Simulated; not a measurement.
PbCN2: field gradients at two levels of theory

Cell: a computed structure from the Materials Project (it need not be an observed phase), taken as it stands.

```cif
data_PbCN2
_symmetry_space_group_name_H-M 'Pnma'
_symmetry_Int_Tables_number 62
_cell_length_a 5.5437
_cell_length_b 3.8614
_cell_length_c 12.0141
_cell_angle_alpha 90.000
_cell_angle_beta 90.000
_cell_angle_gamma 90.000
loop_
_atom_site_label
_atom_site_type_symbol
_atom_site_symmetry_multiplicity
_atom_site_Wyckoff_symbol
_atom_site_fract_x
_atom_site_fract_y
_atom_site_fract_z
Pb Pb 4 c 0.8865 0.2500 0.1342
C C 4 c 0.6186 0.2500 0.9005
N9 N 4 c 0.6738 0.7500 0.4399
N13 N 4 c 0.0802 0.7500 0.3573
```

One atom of each set is listed.

First run. Method: Kohn–Sham DFT, PBE, plane waves and PAW, scalar-relativistic, 420 eV cutoff, Γ-centred 5×7×3 k-points, Fermi–Dirac smearing 0.02 eV.

```json
{"site": "Pb", "V_zz (10²¹ V/m²)": "-22.0", "η": "0.12"}
{"site": "C", "V_zz (10²¹ V/m²)": "-3.33", "η": "0.01"}
{"site": "N9", "V_zz (10²¹ V/m²)": "1.58", "η": "0.41"}
{"site": "N13", "V_zz (10²¹ V/m²)": "-0.46", "η": "0.65"}
```

Second run. The same atoms and settings, except that the functional is r2SCAN and the cutoff is 500 eV.

(1) Given the first result, estimate the second.

Answers

(1) 

| site | V_zz | η | change of V_zz |
| --- | --- | --- | --- |
| Pb | -24.2 | 0.11 | -2.18 |
| C | -3.80 | 0.01 | -0.47 |
| N9 | 1.80 | 0.38 | +0.22 |
| N13 | -0.46 | 0.30 | 0.00 |

The largest change of V_zz is on Pb, from -22.0 to -24.2. In per cent, |V_zz| changes by +10 on Pb, +14 on C, +14 on N (all sites that start above 0.5). Where |V_zz| stays above 0.1, η moves most on N13, from 0.65 to 0.30.

Spin–orbit coupling is left out, which by the program's warning shifts gradients at and beside Pb by some per cent, and by up to a factor of two.
For the first run: The largest force is 0.4 eV/Å, so the atoms aren't at the calculated equilibrium and relaxing them would move these values.

Run times: of two timed runs behind this (inputs of 16 atoms), the shorter took 20 s of wall time and the longer 41 s, on one thread of Intel Xeon 6975P-C (Granite Rapids). Launch command: `dft run input.yaml --threads 1 --pin off --max-ram 3072MiB --backend cpu --events-out ev --progress --plain --runs-dir out`. The hosts were shared, so the times are rough. The program was a development build.
